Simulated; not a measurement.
# NiPt: the effect of starting spin order

The system is NiPt.

```
Pt Ni
1.0
     1.35360    0.78150    4.22965
    -1.35360    0.78150    4.22965
     0.00000   -1.56300    4.22965
Pt Ni
1 1
Direct
  0.50000 0.50000 0.50000
  0.00000 0.00000 0.00000
```

The cell comes from a database or a generator and needn't be the stable form of this composition.

Alike in all runs:

```yaml
Program: an electronic-structure code
Task: single point
Functional: PBE
Potentials_or_basis: built-in PAW
Cutoff: "420 eV (not typed: the program's choice for these potentials)"
k_mesh: 11 × 11 × 11
Occupations: fermi-dirac, width 0.05 eV
```

| starting spin order | spin | starting moments | energy over the lowest run (meV/atom) | final net moment (μB) | final largest site moment (μB) |
| --- | --- | --- | --- | --- | --- |
| spin off | no spin polarisation | - | ? | ? | ? |
| fm | collinear spin, ferromagnetic start | [0.0, 1.0] μB | 0.0 | 1.03 | 0.83 |
| random | collinear spin, random start | [0.0, 0.81] μB | 0.0 | 1.03 | 0.83 |
| ferromagnetic start, larger moments | collinear spin, ferromagnetic start | [0.0, 2.5] μB | 0.0 | 1.03 | 0.83 |

Q: What does the run with starting spin order spin off give?

A: Energy over the lowest run 37.6 meV/atom; final net moment 0.00 μB; final largest site moment 0.00 μB.

Cost: 4 timed runs behind this (PBE single point; inputs of 2 atoms) took 2 to 7.3 s of wall time each, on 2 threads of Arm Neoverse V2. Launch command: `dft run input.yaml --threads 2 --pin off --max-ram 5632MiB --backend cpu --events-out ev --progress --plain --runs-dir out`. The hosts were shared, so the times are rough. The program was a development build.
